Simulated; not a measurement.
Method: DFT PBE, scalar-relativistic, plane waves, PAW.

Structure of Ga2S3:

```
CELL_PARAMETERS angstrom
5.71838 -3.27475 0.02856
5.71838 3.27475 0.02856
-3.71092 0.00000 6.08336
ATOMIC_POSITIONS crystal
Ga 0.63899 0.44347 0.12669
Ga 0.44347 0.63899 0.62669
Ga 0.26552 0.13591 0.11649
Ga 0.13591 0.26552 0.61649
S 0.90834 0.09175 0.97945
S 0.09175 0.90834 0.47945
S 0.42388 0.25181 0.49994
S 0.25181 0.42388 0.99994
S 0.58058 0.75833 0.01025
S 0.75833 0.58058 0.51025
```

Settings: cutoff 420 eV, Γ-centred mesh 6×6×6 on the computed 10-atom cell, Gaussian smearing of 0.02 eV; no spin polarisation.

Levels along Γ–C | C2–Y2–Γ–M2–D | D2–A–Γ | L2–Γ–V2, in eV from a zero inside the gap, sorted by energy at each point. Points in fractions of the primitive reciprocal vectors: Γ (0.000 0.000 0.000), C (-0.362 0.362 0.000), C2 (-0.638 -0.362 0.000), Y2 (-0.500 -0.500 0.000), M2 (-0.500 -0.500 0.500), D (-0.731 -0.269 0.500), D2 (-0.269 0.269 0.500), A (0.000 0.000 0.500), L2 (-0.500 0.000 0.500), V2 (-0.500 0.000 0.000).
| point | k (1/Å, with 2π) | band 41 | band 42 | band 43 | band 44 | band 45 | band 46 | band 47 |
| --- | --- | --- | --- | --- | --- | --- | --- | --- |
| Γ | 0.000 | -1.87 | -1.55 | -1.35 | -0.84 | 0.84 | 1.48 | 2.10 |
| - | 0.347 | -2.31 | -1.83 | -1.69 | -0.86 | 1.55 | 1.73 | 2.00 |
| C | 0.694 | -2.25 | -2.05 | -1.86 | -1.00 | 1.58 | 1.86 | 1.91 |
| C2 | 0.694 | -2.25 | -2.05 | -1.86 | -1.00 | 1.58 | 1.86 | 1.91 |
| - | 0.827 | -2.37 | -2.20 | -2.01 | -1.01 | 1.82 | 1.98 | 2.12 |
| Y2 | 0.959 | -2.50 | -2.23 | -2.10 | -1.01 | 1.98 | 1.99 | 2.25 |
| - | 1.280 | -2.19 | -2.15 | -1.62 | -0.96 | 1.65 | 1.94 | 2.36 |
| Γ | 1.601 | -1.87 | -1.55 | -1.35 | -0.84 | 0.84 | 1.48 | 2.10 |
| - | 1.891 | -2.00 | -1.96 | -1.48 | -1.06 | 1.43 | 1.98 | 2.04 |
| M2 | 2.180 | -2.19 | -2.19 | -1.35 | -1.35 | 1.67 | 1.67 | 2.36 |
| - | 2.402 | -2.06 | -2.06 | -1.36 | -1.36 | 1.67 | 1.67 | 2.12 |
| D | 2.623 | -2.16 | -2.16 | -1.41 | -1.41 | 1.84 | 1.84 | 2.20 |
| D2 | 2.623 | -2.16 | -2.16 | -1.41 | -1.41 | 1.84 | 1.84 | 2.20 |
| - | 2.881 | -2.23 | -2.23 | -1.46 | -1.46 | 2.20 | 2.20 | 2.80 |
| A | 3.139 | -1.94 | -1.94 | -1.40 | -1.40 | 1.98 | 1.98 | 3.09 |
| - | 3.397 | -1.87 | -1.83 | -1.42 | -1.13 | 1.60 | 1.61 | 2.50 |
| Γ | 3.654 | -1.87 | -1.55 | -1.35 | -0.84 | 0.84 | 1.48 | 2.10 |
| L2 | 3.654 | -2.36 | -1.92 | -1.62 | -1.35 | 1.80 | 2.03 | 2.47 |
| - | 3.981 | -2.25 | -1.79 | -1.66 | -1.05 | 1.65 | 2.03 | 2.12 |
| Γ | 4.308 | -1.87 | -1.55 | -1.35 | -0.84 | 0.84 | 1.48 | 2.10 |
| - | 4.597 | -2.24 | -1.90 | -1.61 | -0.87 | 1.47 | 1.80 | 2.07 |
| V2 | 4.885 | -2.18 | -2.12 | -1.89 | -0.94 | 1.61 | 1.80 | 2.16 |

Cost: 1 run of about 10 core-minutes, on Arm Neoverse V2 (shared hosts).